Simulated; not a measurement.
# ZrOs: how the free axis answers a strain

ZrOs, Pm-3m, a = 3.273 Å. The structure is a COD entry; whether it is the stable form wasn't checked. The program: r2SCAN, PAW, 500 eV, Γ-centred 16×16×16 mesh on 2 atoms, Gaussian smearing 0.10 eV; no spin polarisation. Series: biaxial strain in the a-b plane, c and atoms relaxed; x is the strain in per cent. y is the change of c in per cent of 3.273 Å.

```tsv
x (%)	y (%)
-3.0	2.19
-2.0	1.42
-1.0	0.70
0.0	0.00
1.0	-0.62
2.0	?
3.0	-1.73
```

Question: Fit y = c1 x + c2 x² to the other rows, say what c1 measures, and predict the missing y.

Answer: Least squares on the rows shown. y = −0.6547 x + 0.02590 x². With no stress along c, c1 = −2C12/C11 = -0.655. At x = 2.0 the fit asked for gives -1.21 %. The run gave -1.20 %, so the fit is 0.01 % too low, within the rms miss on the fitted rows (0.01 %).

Spin–orbit coupling is left out, which can shift energies with elements as heavy as these.

Timing: 7 of the runs behind this (inputs of 2 atoms) took 11 s to 2.3 min of wall time each (median 2.1 min), on one thread of Arm Neoverse V1 or Arm Neoverse V2. The hosts were shared, and the program was a development build.
